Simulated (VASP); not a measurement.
Write the native input for VASP 6.6.1 that does the following.

- Task: band structure
- Functional: PBE
- Potentials or basis: VASP PAW PBE potentials, release 64 (Ga_d, P)
- Cutoff: 520 eV
- k mesh: 8 × 8 × 4
- Occupations: fermi-dirac, width 0.05 eV
- Spin: no spin polarisation
- Further INCAR settings: ALGO = Normal; EDIFF = 1e-07; NBANDS = 26

The structure of GaP lies in POSCAR:

```
GaP
1.0
    3.8417188846      0.0000000000      0.0000000000
   -1.9208594423      3.3270261483      0.0000000000
    0.0000000000      0.0000000000      6.3329327300
Ga P
2 2
Direct
    0.3333333333      0.6666666667      0.0000544900
    0.6666666667      0.3333333333      0.5000544900
    0.3333333333      0.6666666667      0.3739455100
    0.6666666667      0.3333333333      0.8739455100
```

Measurements of this composition are mostly on another form, of space group No. 216.

One way to write it, as run:

INCAR

```
PREC     = Accurate       # precision mode
ENCUT    = 520            # plane-wave cutoff, eV
EDIFF    = 1E-7           # SCF threshold, eV
ISMEAR   = -1             # smearing method
SIGMA    = 0.05           # smearing width, eV
LREAL    = F              # projectors in reciprocal space
LASPH    = T              # aspherical terms in the spheres
NELM     = 100            # most SCF steps
ALGO     = Normal         # electronic algorithm
ISIF     = 2              # what is computed and relaxed
LWAVE    = F              # write WAVECAR
LCHARG   = F              # write CHGCAR
GGA      = PE             # functional
NBANDS   = 26             # bands
```

KPOINTS

```
Automatic mesh
0
Gamma
  8 8 4
```

KPOINTS_OPT

```
path GMKGALHA,LM,KH
15
line-mode
reciprocal
 0.0000000000  0.0000000000  0.0000000000  G
 0.5000000000  0.0000000000  0.0000000000  M

 0.5000000000  0.0000000000  0.0000000000  M
 0.3333333333  0.3333333333  0.0000000000  K

 0.3333333333  0.3333333333  0.0000000000  K
 0.0000000000  0.0000000000  0.0000000000  G

 0.0000000000  0.0000000000  0.0000000000  G
 0.0000000000  0.0000000000  0.5000000000  A

 0.0000000000  0.0000000000  0.5000000000  A
 0.5000000000  0.0000000000  0.5000000000  L

 0.5000000000  0.0000000000  0.5000000000  L
 0.3333333333  0.3333333333  0.5000000000  H

 0.3333333333  0.3333333333  0.5000000000  H
 0.0000000000  0.0000000000  0.5000000000  A

 0.5000000000  0.0000000000  0.5000000000  L
 0.5000000000  0.0000000000  0.0000000000  M

 0.3333333333  0.3333333333  0.0000000000  K
 0.3333333333  0.3333333333  0.5000000000  H
```

Potentials or basis: VASP PAW PBE potentials, release 64 (Ga_d, P).

Launch:

```sh
$ cat potpaw_PBE.64/Ga_d/POTCAR potpaw_PBE.64/P/POTCAR > POTCAR
$ mpirun -np 1 vasp_std > vasp.out
```

It gave:

| Property | Result |
| --- | --- |
| Pressure | 2.5 GPa |
| Band gap on the k mesh | 1.37 eV, direct |
| Band gap along the path | 1.37 eV, direct |

Wall time 4.8 min on 1 thread of Intel(R) Xeon(R) Platinum 8375C CPU @ 2.90GHz (Ice Lake), on a shared host, peak memory 0.24 GiB.
